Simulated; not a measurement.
**FeCo3: convergence and cost**

An exercise on one series of results from a longer session: the logs are not shown, and one member is left open.

Method: DFT r2SCAN, scalar-relativistic, plane waves, PAW.

3 further runs of the same task are left out: 2 that didn't finish, 1 set aside as unsound or not needed. Runs told in other sessions of the task aren't counted.

### The structure to begin with

The structure is tetragonal, space group P4/mmm (No. 123). Conventional cell: a = 2.466 Å, b = 2.466 Å, c = 7.063 Å, α = 90.00°, β = 90.00°, γ = 90.00°. Fe (site symmetry 4/mmm) has 4 Fe at 2.47 Å and 8 Co at 2.50 Å in its first shell of neighbours. Co (site symmetry 4mm) has 8 Co at 2.46 to 2.47 Å and 4 Fe at 2.50 Å in its first shell of neighbours. Around Co (site symmetry 4/mmm) lie 12 Co at 2.46 to 2.47 Å.

Structure file:

```cif
data_structure
_symmetry_space_group_name_H-M 'P4/mmm'
_symmetry_Int_Tables_number 123
_cell_length_a 2.4660
_cell_length_b 2.4660
_cell_length_c 7.0635
_cell_angle_alpha 90.000
_cell_angle_beta 90.000
_cell_angle_gamma 90.000
_cell_volume 42.95
loop_
_atom_site_label
_atom_site_type_symbol
_atom_site_symmetry_multiplicity
_atom_site_Wyckoff_symbol
_atom_site_fract_x
_atom_site_fract_y
_atom_site_fract_z
_atom_site_occupancy
Fe1 Fe 1 a 0.00000 0.00000 0.00000 1
Co1 Co 2 h 0.50000 0.50000 0.74540 1
Co2 Co 1 b 0.00000 0.00000 0.50000 1
```

The structure comes from the Materials Project (structure only); it is used as listed.

### The base run, which the others are set against

input.yaml

```yaml
crystal:
  lattice:
    - [2.46601, 0.0, 0.0]
    - [0.0, 2.46601, 0.0]
    - [0.0, 0.0, 7.063459]
  atoms:
    - { symbol: Fe, position: [0.0, 0.0, 0.0], spin: 3.07 }
    - { symbol: Co, position: [0.5, 0.5, 0.745404], spin: 2.07 }
    - { symbol: Co, position: [0.0, 0.0, 0.5], spin: 2.1 }
    - { symbol: Co, position: [0.5, 0.5, 0.254596], spin: 2.07 }
basis:
  ecutwfc: 500
kpoints:
  mp_grid: { grid: [16, 16, 6] }
hamiltonian:
  xc: r2scan
scf:
  occupations: { method: gaussian, width: 0.1 }
output:
  forces: true
  stress: true
  eigenvalues: true
  populations: true
  write_density: true
  write_potential: true
  elf: true
  volumetric_format: npy
magnetization:
  spin_polarized: true
```

Its results, from an earlier run: -4970.1275 eV/atom at zero smearing, pressure 6.63 GPa, largest force 0.436 eV/Å, no gap on the mesh, site moments Fe +2.82, Co +1.90 (×2), Co +1.93 μB, in 32 SCF cycles and 2.2 min.

Set-up of the first run:

input.yaml

```yaml
crystal:
  lattice:
    - [2.46601, 0.0, 0.0]
    - [0.0, 2.46601, 0.0]
    - [0.0, 0.0, 7.063459]
  atoms:
    - { symbol: Fe, position: [0.0, 0.0, 0.0], spin: 3.1 }
    - { symbol: Co, position: [0.5, 0.5, 0.745404], spin: 2.09 }
    - { symbol: Co, position: [0.0, 0.0, 0.5], spin: 2.12 }
    - { symbol: Co, position: [0.5, 0.5, 0.254596], spin: 2.09 }
basis:
  ecutwfc: 500
kpoints:
  mp_grid: { grid: [1, 1, 1] }
hamiltonian:
  xc: r2scan
scf:
  occupations: { method: gaussian, width: 0.1 }
output:
  forces: true
  stress: true
  eigenvalues: true
  populations: true
magnetization:
  spin_polarized: true
```

The run is started by

```
$ dft run input.yaml --threads 1 --pin off --max-ram 2560MiB --backend cpu --events-out ev --progress --plain --runs-dir out
```

Steps of the session up to this table: K-point mesh: 1×1×1; K-point mesh: 4×4×1; K-point mesh: 4×4×2; K-point mesh: 6×6×2; K-point mesh: 8×8×4; K-point mesh: 10×10×4; K-point mesh set to 12×12×4; K-point mesh: 14×14×6; K-point mesh: 18×18×8; K-point mesh set to 22×22×8.

One of the session's tables, all rows but one given; the rest of the session is left out.

It belongs to the step «The sweep of the k-point mesh side by side». 

| mesh | ΔE (meV/atom) | pressure (GPa) | largest change of a force component (eV/Å) | cell moment (μB) |
| --- | --- | --- | --- | --- |
| 1×1×1 | -4542 | 19.88 | 1.292 | 11.00 |
| 4×4×1 | 31.7 | 2.89 | 0.051 | 7.88 |
| 4×4×2 | ? | ? | ? | ? |
| 6×6×2 | -10.2 | 4.06 | 0.005 | 7.76 |
| 8×8×4 | -4.70 | 5.88 | 0.021 | 8.01 |
| 10×10×4 | -3.46 | 6.10 | 0.007 | 8.04 |
| 12×12×4 | -1.87 | 6.25 | 0.019 | 8.06 |
| 14×14×6 | -0.52 | 6.70 | 0.005 | 8.13 |
| 16×16×6 | -0.51 | 6.63 | 0.001 | 8.11 |
| 18×18×8 | 0.00 | 6.54 | 0.001 | 8.10 |
| 22×22×8 | 0.00 | 6.60 | 0.000 | 8.11 |

Q: Estimate the row for 4×4×2 from the others.

The run gave: ΔE (meV/atom): 5.15; pressure (GPa): 3.58; largest change of a force component (eV/Å): 0.080; cell moment (μB): 7.69. In the column «ΔE (meV/atom)» it lies between 22×22×8 (0.00) and 4×4×1 (31.7).

Limits of these values: The error changes sign along the series, since a k mesh isn't variational, and a metal needs dense meshes to resolve its Fermi surface. The listed cell is far from this method's equilibrium (6.6 GPa, forces up to 0.44 eV/Å), so its values are not those of the relaxed crystal. The magnetic state reached may not be the lowest one. Warnings in the runs' records: stability check not made.

Cost: 10 of the runs behind this (r2SCAN single point; inputs of 4 atoms) took 8.7 s to 7.9 min of wall time each (median 38 s), on one thread of Intel Xeon 6975P-C (Granite Rapids) or Intel Xeon at 2.5 GHz (Skylake/Cascade Lake). The hosts were shared, and the program was a development build.
